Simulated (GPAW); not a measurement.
Nb3Ru:

```xyz
4
Lattice="0.0000 3.2319 3.2319 3.2319 0.0000 3.2319 3.2319 3.2319 0.0000" Properties=species:S:1:pos:R:3 pbc="T T T"
Ru    0.0000    0.0000    0.0000
Nb    3.2319    3.2319    3.2319
Nb    4.8478    4.8478    4.8478
Nb    1.6159    1.6159    1.6159
```

The cell comes from a database or a generator and needn't be the stable form of this composition.

Base run:

- Program: GPAW 26.7.0
- Functional: PBEsol
- Potentials or basis: PAW data sets generated in the run's folder for this functional
- Cutoff: 600 eV
- Basis: pw
- k mesh: 7 × 7 × 7
- Occupations: fermi-dirac, width 0.05 eV
- Spin: no spin polarisation

Its results: pressure -8.3 GPa.

Task: The run is repeated on the same cell with these changes: functional from PBEsol to LDA; potentials or basis from PAW data sets generated in the run's folder for this functional to the program's PAW data sets (release 1.2.1) made for this functional. What comes out?

Result: Pressure -12.9 GPa.

Wall times with 4 atoms in the input: LDA band structure, 2.8 min; PBEsol band structure, 2.9 min. They ran on one thread of Arm Neoverse V2. The times give a sense of scale, and aren't a controlled comparison. The hosts were shared, so the times are rough.
